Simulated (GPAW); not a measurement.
# Au (Fm-3m) in GPAW: further runs

Aim: see how the results for Au move with the level of theory and the settings. Levels: PBE, AM05, vdW-DF-cx, r2SCAN0, r2SCANh. Tasks: equation of state, phonons, hybrid scf.

All numbers are computed with GPAW 26.7.0; they aren't measurements. Logs are shortened: lines on timing, memory, paths and dates and some standing lists are left out, and cuts for length are marked. The log counts tension as positive stress, the text compression.

**Measured values to compare with.**

From “Exploring toroidal anvil profiles for larger sample volumes above 4 Mbar”, 2024, pmc:11102561, for a bulk crystal of Au: bulk modulus 167 GPa.

The results are compared with them further down.

## Step 1: The structure

Symmetry: Fm-3m, No. 225, cubic system. The conventional cell has a = 4.070 Å, b = 4.070 Å, c = 4.070 Å, α = 90.00°, β = 90.00°, γ = 90.00°. Au (site symmetry m-3m) has 12 Au at 2.88 Å as nearest neighbours.

## Step 2: Equation of state, PBE

File run.py:

```python
import spglib
from ase import Atoms
from ase.eos import EquationOfState
from ase.io import Trajectory, read
from ase.units import GPa
from gpaw import GPAW

atoms = read('Au.cif')
cell, positions, numbers = spglib.find_primitive(
    (atoms.cell[:], atoms.get_scaled_positions(), atoms.numbers), symprec=1e-4)
atoms = Atoms(numbers, cell=cell, scaled_positions=positions, pbc=True)

traj = Trajectory('eos.traj', 'w')
volumes, energies = [], []
for x in [0.94, 0.96, 0.98, 1.0, 1.02, 1.04, 1.06]:
    a = atoms.copy()
    a.set_cell(atoms.cell * x**(1 / 3), scale_atoms=True)
    calc = GPAW(mode='lcao',
                h=0.18,
                basis='dzp',
                xc='PBE',
                kpts={'size': (11, 11, 11), 'gamma': True},
                occupations={'name': 'fermi-dirac', 'width': 0.05},
                convergence={'density': 1e-05, 'energy': 1e-05},
                maxiter=150,
                txt=f'eos-{x:.2f}.txt')
    a.calc = calc
    energies.append(a.get_potential_energy(force_consistent=True))
    volumes.append(a.get_volume())
    calc.write(f'eos-{x:.2f}.gpw')
    traj.write(a)
    print(f'{x:.2f} {volumes[-1]:10.4f} A^3 {energies[-1]:14.6f} eV', flush=True)

v0, e0, B = EquationOfState(volumes, energies, eos='birchmurnaghan').fit()
print(f'V0 = {v0:.4f} A^3, E0 = {e0:.6f} eV, B0 = {B / GPa:.2f} GPa')
```

File Au.cif:

```cif
data_Au
_cell_length_a 4.07000000
_cell_length_b 4.07000000
_cell_length_c 4.07000000
_cell_angle_alpha 90.00000000
_cell_angle_beta 90.00000000
_cell_angle_gamma 90.00000000
_space_group_name_H-M_alt 'Fm-3m'
_space_group_name_Hall '-F 4 2 3'
_space_group_IT_number 225
loop_
_space_group_symop_operation_xyz
'x,y,z'
'-x,-y,-z'
'-y,x,z'
'y,-x,-z'
'-x,-y,z'
'x,y,-z'
'y,-x,z'
'-y,x,-z'
'x,-y,-z'
'-x,y,z'
'-y,-x,-z'
'y,x,z'
'-x,y,-z'
'x,-y,z'
'y,x,-z'
'-y,-x,z'
'z,x,y'
'-z,-x,-y'
'z,-y,x'
'-z,y,-x'
'z,-x,-y'
'-z,x,y'
'z,y,-x'
'-z,-y,x'
'-z,x,-y'
'z,-x,y'
'-z,-y,-x'
'z,y,x'
'-z,-x,y'
'z,x,-y'
'-z,y,x'
'z,-y,-x'
'y,z,x'
'-y,-z,-x'
'x,z,-y'
'-x,-z,y'
'-y,z,-x'
'y,-z,x'
'-x,z,y'
'x,-z,-y'
'-y,-z,x'
'y,z,-x'
'-x,-z,-y'
'x,z,y'
'y,-z,-x'
'-y,z,x'
'x,-z,y'
'-x,z,-y'
'x,y+1/2,z+1/2'
'-x,-y+1/2,-z+1/2'
'-y,x+1/2,z+1/2'
[... 62 lines left out ...]
'-z+1/2,-x,-y+1/2'
'z+1/2,-y,x+1/2'
'-z+1/2,y,-x+1/2'
'z+1/2,-x,-y+1/2'
'-z+1/2,x,y+1/2'
'z+1/2,y,-x+1/2'
'-z+1/2,-y,x+1/2'
'-z+1/2,x,-y+1/2'
'z+1/2,-x,y+1/2'
'-z+1/2,-y,-x+1/2'
'z+1/2,y,x+1/2'
'-z+1/2,-x,y+1/2'
'z+1/2,x,-y+1/2'
'-z+1/2,y,x+1/2'
'z+1/2,-y,-x+1/2'
'y+1/2,z,x+1/2'
'-y+1/2,-z,-x+1/2'
'x+1/2,z,-y+1/2'
'-x+1/2,-z,y+1/2'
'-y+1/2,z,-x+1/2'
'y+1/2,-z,x+1/2'
'-x+1/2,z,y+1/2'
'x+1/2,-z,-y+1/2'
'-y+1/2,-z,x+1/2'
'y+1/2,z,-x+1/2'
'-x+1/2,-z,-y+1/2'
'x+1/2,z,y+1/2'
'y+1/2,-z,-x+1/2'
'-y+1/2,z,x+1/2'
'x+1/2,-z,y+1/2'
'-x+1/2,z,-y+1/2'
'x+1/2,y+1/2,z'
'-x+1/2,-y+1/2,-z'
'-y+1/2,x+1/2,z'
'y+1/2,-x+1/2,-z'
'-x+1/2,-y+1/2,z'
'x+1/2,y+1/2,-z'
'y+1/2,-x+1/2,z'
'-y+1/2,x+1/2,-z'
'x+1/2,-y+1/2,-z'
'-x+1/2,y+1/2,z'
'-y+1/2,-x+1/2,-z'
'y+1/2,x+1/2,z'
'-x+1/2,y+1/2,-z'
'x+1/2,-y+1/2,z'
'y+1/2,x+1/2,-z'
'-y+1/2,-x+1/2,z'
'z+1/2,x+1/2,y'
'-z+1/2,-x+1/2,-y'
'z+1/2,-y+1/2,x'
'-z+1/2,y+1/2,-x'
'z+1/2,-x+1/2,-y'
'-z+1/2,x+1/2,y'
'z+1/2,y+1/2,-x'
'-z+1/2,-y+1/2,x'
'-z+1/2,x+1/2,-y'
'z+1/2,-x+1/2,y'
'-z+1/2,-y+1/2,-x'
'z+1/2,y+1/2,x'
'-z+1/2,-x+1/2,y'
'z+1/2,x+1/2,-y'
'-z+1/2,y+1/2,x'
'z+1/2,-y+1/2,-x'
'y+1/2,z+1/2,x'
'-y+1/2,-z+1/2,-x'
'x+1/2,z+1/2,-y'
'-x+1/2,-z+1/2,y'
'-y+1/2,z+1/2,-x'
'y+1/2,-z+1/2,x'
'-x+1/2,z+1/2,y'
'x+1/2,-z+1/2,-y'
'-y+1/2,-z+1/2,x'
'y+1/2,z+1/2,-x'
'-x+1/2,-z+1/2,-y'
'x+1/2,z+1/2,y'
'y+1/2,-z+1/2,-x'
'-y+1/2,z+1/2,x'
'x+1/2,-z+1/2,y'
'-x+1/2,z+1/2,-y'
loop_
_atom_site_label
_atom_site_type_symbol
_atom_site_symmetry_multiplicity
_atom_site_Wyckoff_symbol
_atom_site_fract_x
_atom_site_fract_y
_atom_site_fract_z
_atom_site_occupancy
Au1 Au 4 a 0.0000000000 0.0000000000 0.0000000000 1
```

Potentials or basis: GPAW PAW data sets (gpaw-data 1.2.1), lcao:dzp.

Run with:

```console
$ OMP_NUM_THREADS=1 python run.py
```

Log:

```text
__  _  _
 | _ |_)|_||  |
 |__||  | ||/\| - 26.7.0

Input parameters:
  mode=LCAO(),
  basis={'default': 'dzp'},
  convergence={'density': 1e-05, 'energy': 1e-05},
  h=0.18,
  kpts=MonkhorstPack(size=(11, 11, 11), gamma=True),
  maxiter=150,
  occupations=Occupations(name='fermi-dirac', width=0.05),
  xc=XC(name='PBE')

       Au

Atoms  # Å, Bohr magnetons
|   | symbol |        x |        y |        z |    initial magnetic moments |
|---|--------|----------|----------|----------|-----------------------------|
| 0 |     Au | 0.000000 | 0.000000 | 0.000000 | ( 0.0000,  0.0000,  0.0000) |

Unit cell  # Å
| periodic |        x |        y |        z |  lengths |    angles |
|----------|----------|----------|----------|----------|-----------|
|      yes | 0.000000 | 2.007497 | 2.007497 | 2.839029 | 60.000000 |
|      yes | 2.007497 | 0.000000 | 2.007497 | 2.839029 | 60.000000 |
|      yes | 2.007497 | 2.007497 | 0.000000 | 2.839029 | 60.000000 |

Number of symmetries: 48
Symmetry operations  # r_c * U_cc + t_c -> r_c
|    | kind |            matrix            |
|----|------|------------------------------|
|  0 |  σ   |  1, 0, 0,  1, 0,-1,  1,-1, 0 |
|  1 |  C2  |  1, 0, 0,  1,-1, 0,  1, 0,-1 |
|  2 |  E   |  1, 0, 0,  0, 1, 0,  0, 0, 1 |
|  3 |  σ   |  1, 0, 0,  0, 0, 1,  0, 1, 0 |
|  4 |  C4  |  1, 0,-1,  1, 0, 0,  1,-1, 0 |
|  5 |  S6  |  1, 0,-1,  1,-1, 0,  1, 0, 0 |
|  6 |  σ   |  1, 0,-1,  0, 1,-1,  0, 0,-1 |
|  7 |  C3  |  1, 0,-1,  0, 0,-1,  0, 1,-1 |
|  8 |  S6  |  1,-1, 0,  1, 0, 0,  1, 0,-1 |
|  9 |  C4  |  1,-1, 0,  1, 0,-1,  1, 0, 0 |
| 10 |  C3  |  1,-1, 0,  0,-1, 1,  0,-1, 0 |
| 11 |  σ   |  1,-1, 0,  0,-1, 0,  0,-1, 1 |
| 12 |  σ   |  0, 1, 0,  1, 0, 0,  0, 0, 1 |
| 13 |  C4  |  0, 1, 0,  0, 1,-1, -1, 1, 0 |
| 14 |  C3  |  0, 1, 0,  0, 0, 1,  1, 0, 0 |
| 15 |  S6  |  0, 1, 0, -1, 1, 0,  0, 1,-1 |
| 16 |  C2  |  0, 1,-1,  1, 0,-1,  0, 0,-1 |
[... 17 lines left out ...]
| 34 |  S4  |  0,-1, 0,  0,-1, 1,  1,-1, 0 |
| 35 |  C2  |  0,-1, 0, -1, 0, 0,  0, 0,-1 |
| 36 |  C2  | -1, 1, 0,  0, 1, 0,  0, 1,-1 |
| 37 |  S6  | -1, 1, 0,  0, 1,-1,  0, 1, 0 |
| 38 |  S4  | -1, 1, 0, -1, 0, 1, -1, 0, 0 |
| 39 |  C3  | -1, 1, 0, -1, 0, 0, -1, 0, 1 |
| 40 |  S6  | -1, 0, 1,  0, 0, 1,  0,-1, 1 |
| 41 |  C2  | -1, 0, 1,  0,-1, 1,  0, 0, 1 |
| 42 |  C3  | -1, 0, 1, -1, 1, 0, -1, 0, 0 |
| 43 |  S4  | -1, 0, 1, -1, 0, 0, -1, 1, 0 |
| 44 |  C2  | -1, 0, 0,  0, 0,-1,  0,-1, 0 |
| 45 |  i   | -1, 0, 0,  0,-1, 0,  0, 0,-1 |
| 46 |  σ   | -1, 0, 0, -1, 1, 0, -1, 0, 1 |
| 47 |  C2  | -1, 0, 0, -1, 0, 1, -1, 1, 0 |

BZ-sampling:
  Number of BZ points: 1331
  Number of IBZ points: 56

  Monkhorst-Pack size: [11, 11, 11]
  Monkhorst-Pack shift: [0, 0, 0]

K-points  # in reciprocal-cell coordinates
|     |                                coordinates |     weight |
|-----|--------------------------------------------|------------|
|   0 | (  0.00000000,   0.00000000,   0.00000000) | 0.00075131 |
|   1 | (  0.09090909,   0.09090909,   0.00000000) | 0.00450789 |
|   2 | (  0.09090909,   0.09090909,   0.09090909) | 0.00601052 |
|   3 | (  0.18181818,   0.09090909,   0.09090909) | 0.00901578 |
|   4 | (  0.18181818,   0.18181818,   0.00000000) | 0.00450789 |
|   5 | (  0.18181818,   0.18181818,   0.09090909) | 0.01803156 |
|   6 | (  0.18181818,   0.18181818,   0.18181818) | 0.00601052 |
|   7 | (  0.27272727,   0.18181818,   0.09090909) | 0.01803156 |
|   8 | (  0.27272727,   0.18181818,   0.18181818) | 0.01803156 |
|   9 | (  0.27272727,   0.27272727,   0.00000000) | 0.00450789 |
| ... |                                            |            |
|  55 | (  0.45454545,   0.45454545,   0.45454545) | 0.00601052 |

basis functions: 15
Spin-components: 1 (collinear spins)
Bands:           9
Projectors:      6
Spin-degeneracy: 2
Datatype:        <class 'complex'>

Parallelization:
  kpt:    1
  domain: 1
  band:   1

Density:
  Valence electrons: 11.0
  Components: 1
  Grid points: [12 12 12]
  Charge: 0.0  # |e|

[... 127 lines left out ...]
| 41 |  C2  | -1, 0, 1,  0,-1, 1,  0, 0, 1 |
| 42 |  C3  | -1, 0, 1, -1, 1, 0, -1, 0, 0 |
| 43 |  S4  | -1, 0, 1, -1, 0, 0, -1, 1, 0 |
| 44 |  C2  | -1, 0, 0,  0, 0,-1,  0,-1, 0 |
| 45 |  i   | -1, 0, 0,  0,-1, 0,  0, 0,-1 |
| 46 |  σ   | -1, 0, 0, -1, 1, 0, -1, 0, 1 |
| 47 |  C2  | -1, 0, 0, -1, 0, 1, -1, 1, 0 |

BZ-sampling:
  Number of BZ points: 1331
  Number of IBZ points: 56

  Monkhorst-Pack size: [11, 11, 11]
  Monkhorst-Pack shift: [0, 0, 0]

K-points  # in reciprocal-cell coordinates
|     |                                coordinates |     weight |
|-----|--------------------------------------------|------------|
|   0 | (  0.00000000,   0.00000000,   0.00000000) | 0.00075131 |
|   1 | (  0.09090909,   0.09090909,   0.00000000) | 0.00450789 |
|   2 | (  0.09090909,   0.09090909,   0.09090909) | 0.00601052 |
|   3 | (  0.18181818,   0.09090909,   0.09090909) | 0.00901578 |
|   4 | (  0.18181818,   0.18181818,   0.00000000) | 0.00450789 |
|   5 | (  0.18181818,   0.18181818,   0.09090909) | 0.01803156 |
|   6 | (  0.18181818,   0.18181818,   0.18181818) | 0.00601052 |
|   7 | (  0.27272727,   0.18181818,   0.09090909) | 0.01803156 |
|   8 | (  0.27272727,   0.18181818,   0.18181818) | 0.01803156 |
|   9 | (  0.27272727,   0.27272727,   0.00000000) | 0.00450789 |
| ... |                                            |            |
|  55 | (  0.45454545,   0.45454545,   0.45454545) | 0.00601052 |

basis functions: 15
Spin-components: 1 (collinear spins)
Bands:           9
Projectors:      6
Spin-degeneracy: 2
Datatype:        <class 'complex'>

Parallelization:
  kpt:    1
  domain: 1
  band:   1

Density:
  Valence electrons: 11.0
  Components: 1
  Grid points: [12 12 12]
  Charge: 0.0  # |e|

Potential:
  Grid points: [12 12 12]

species:
  Au:
    name:    Gold
    Z:       79.0
    valence: 11
    core:    68
    charge:  0.0  # [|e|]
    compensation charges:
      type: gauss
      rc: 0.42  # [Å]
      lmax: 2
    cutoffs:
      filter: 2.33  # [Å]
      core: 2.81  # [Å]
    projectors
    | kind |    occ | energy [eV] | rcut [Å] |
    |------|--------|-------------|----------|
    |   6s |  1.000 |      -5.728 |    1.323 |
    |   6p |  0.000 |      -0.775 |    1.323 |
    |   5d | 10.000 |      -6.891 |    1.323 |
    |    s |        |      21.484 |    1.323 |
    |    p |        |      26.436 |    1.323 |
    |    d |        |      20.321 |    1.323 |

    LCAO basis set for Au:
      Name: dzp
      File: <dir>
      Number of radial functions: 5
      Number of spherical harmonics: 15
        l=0, rc=8.5938 Bohr: 6s-sz confined orbital
        l=2, rc=5.9219 Bohr: 5d-sz confined orbital
        l=0, rc=4.9844 Bohr: 6s-dz split-valence wave
        l=2, rc=3.5156 Bohr: 5d-dz split-valence wave
        l=1, rc=8.5938 Bohr: p-type Gaussian polarization
      Number of RI-basis functions 0

Reference energy: -516598.271109  # eV

eigensolver:
  <gpaw.new.lcao.eigensolver.LCAOEigensolver object>
density mixing:
  MSR1-Mixer
  Pratt-step length: 0.05
  Maximum mixing coefficient: 0.75
  Old densities: 10
  SVD Regularization: 0.005
  Good broyden scale: 1.0
  Trust region scale: 1.0
  Backstep threshold: 4.0
  History deletion threshold: 6.0
  Fourier metric: weight=20.0, sigma=0.015

occupation numbers:
  Fermi-Dirac:
    width: 0.0500  # eV

FastPoissonSolver using
    Stencil: 12*3+1=37 point O(h^6) finite-difference Laplacian
    FFT axes: [np.int64(0), np.int64(1), np.int64(2)]
    FST axes: []

xc functional:
  name: PBE with 2 nearest neighbor stencil
interpolation: tri-quintic # 5. degree polynomial

convergence criteria:
- Maximum integral of absolute [dens]ity change: 1e-05 electrons / valence electron
- Maximum [total energy] change in last 3 cyles: 1e-05 eV / valence electron
- Maximum integral of absolute [eigenst]ate change: 4e-08 eV^2 / valence electron
maximum number of iterations: 150

SCF iterations
|iter     | |      energy | eigst |  dens |
|---------|-|-------------|-------|-------|
|iter:   1| |   -3.076283 |      c|       |
|iter:   2| |   -3.008792 |      c| -1.07 |
|iter:   3| |   -2.693213 |      c| -1.11 |
|iter:   4| |   -2.688707 |      c| -2.07 |
|iter:   5| |   -2.687615 |      c| -2.53 |
|iter:   6| |   -2.687614 |      c| -4.06 |
|iter:   7| |   -2.687613c|      c| -4.46 |
|iter:   8| |   -2.687613c|      c| -5.51c|

Converged in 8 steps
Energy contributions relative to reference atoms: (reference = -516598.271109)

Energy contributions:
  Kinetic:           0.626222
  Coulomb:          -0.438641
  Zero:              0.141745
  External:          0.000000
  Xc:               -3.016829
  Entropy:          -0.000221
  Spinorbit:         0.000000
  ----------------------------
  Free energy:      -2.687724
  Extrapolated:     -2.687613

dipole moment: (-13.805921, -13.805921, -13.805921)  # |e|*Ang

Fermi level: 11.343
Eigenvalues  # (at kpt = [0.000, 0.000, 0.000])
| band index |      eig [eV] | occ [0-2] |
|------------|---------------|-----------|
|          0 |         0.509 |     2.000 |
|          1 |         5.974 |     2.000 |
|          2 |         5.974 |     2.000 |
|          3 |         5.974 |     2.000 |
|          4 |         7.631 |     2.000 |
|          5 |         7.631 |     2.000 |
|          6 |        40.209 |     0.000 |
|          7 |        40.209 |     0.000 |
|          8 |        40.209 |     0.000 |

No gap
No difference between direct/indirect transitions
# Writing to eos-0.96.gpw (mode='')
```

Wall time 1.9 min (1 thread of Arm Neoverse V1, shared host); peak memory 0.2 GiB.

Results:

```yaml
Equilibrium_volume: "18.10 Å³/atom (rough: see the caveat)"
Bulk_modulus: 148 GPa (rough)
```

Energy against volume, from the lowest point:
| volume (Å³/atom) | energy (meV/atom) |
| --- | --- |
| 15.843 | 175.87 |
| 16.181 | 120.60 |
| 16.518 | 77.61 |
| 16.855 | 45.30 |
| 17.192 | 22.24 |
| 17.529 | 7.45 |
| 17.866 | 0.00 |

Caveat: with this Au data set, volumes or pressures lay over 1.5 % or 2 GPa off other programs in two to four cells of ten; the minimum lies near or beyond the end of the volumes run; the basis of atomic orbitals isn't converged, which shifts pressures, moduli and gaps. Spin-orbit coupling is left out, which matters for the levels of Au.

## Step 3: Equation of state, AM05

File run.py:

```python
from ase.eos import EquationOfState
from ase.io import Trajectory, read
from ase.units import GPa
from gpaw import GPAW, PW, setup_paths

setup_paths.insert(0, '.')

atoms = read('POSCAR')

traj = Trajectory('eos.traj', 'w')
volumes, energies = [], []
for x in [0.94, 0.96, 0.98, 1.0, 1.02, 1.04, 1.06]:
    a = atoms.copy()
    a.set_cell(atoms.cell * x**(1 / 3), scale_atoms=True)
    calc = GPAW(mode=PW(600),
                xc='AM05',
                kpts={'size': (11, 11, 11), 'gamma': True},
                occupations={'name': 'fermi-dirac', 'width': 0.05},
                nbands=14,
                convergence={'density': 1e-05, 'energy': 1e-05},
                maxiter=150,
                txt=f'eos-{x:.2f}.txt')
    a.calc = calc
    energies.append(a.get_potential_energy(force_consistent=True))
    volumes.append(a.get_volume())
    p = -a.get_stress()[:3].mean() / GPa
    calc.write(f'eos-{x:.2f}.gpw')
    traj.write(a)
    print(f'{x:.2f} {volumes[-1]:10.4f} A^3 {energies[-1]:14.6f} eV {p:9.3f} GPa', flush=True)

v0, e0, B = EquationOfState(volumes, energies, eos='birchmurnaghan').fit()
print(f'V0 = {v0:.4f} A^3, E0 = {e0:.6f} eV, B0 = {B / GPa:.2f} GPa')
```

File POSCAR:

```
Au
1.0
    0.0000000000      2.0350000000      2.0350000000
    2.0350000000      0.0000000000      2.0350000000
    2.0350000000      2.0350000000      0.0000000000
Au
1
Direct
    0.0000000000      0.0000000000      0.0000000000
```

Potentials or basis: PAW data sets generated in the run's folder for this functional, pw.

Run with:

```console
$ gpaw-setup -f AM05 Au
$ OMP_NUM_THREADS=1 python run.py
```

Run time: 83 s. Hardware: 1 thread of Arm Neoverse V1, shared host; peak memory 0.19 GiB.

Results (log left out):

```yaml
Equilibrium_volume: 17.21 Å³/atom
Bulk_modulus: 171 GPa
Pressure_derivative_of_the_bulk_modulus: 5.9
```

Energy against volume, from the lowest point:
```tsv
volume (Å³/atom)	energy (meV/atom)
15.843	69.53
16.181	37.55
16.518	16.14
16.855	4.01
17.192	0.00
17.529	3.09
17.866	12.36
```

Caveat: with this Au data set, volumes or pressures lay over 1.5 % or 2 GPa off other programs in two to four cells of ten. Spin-orbit coupling is left out, which matters for the levels of Au.

[end of part 1 of 3]
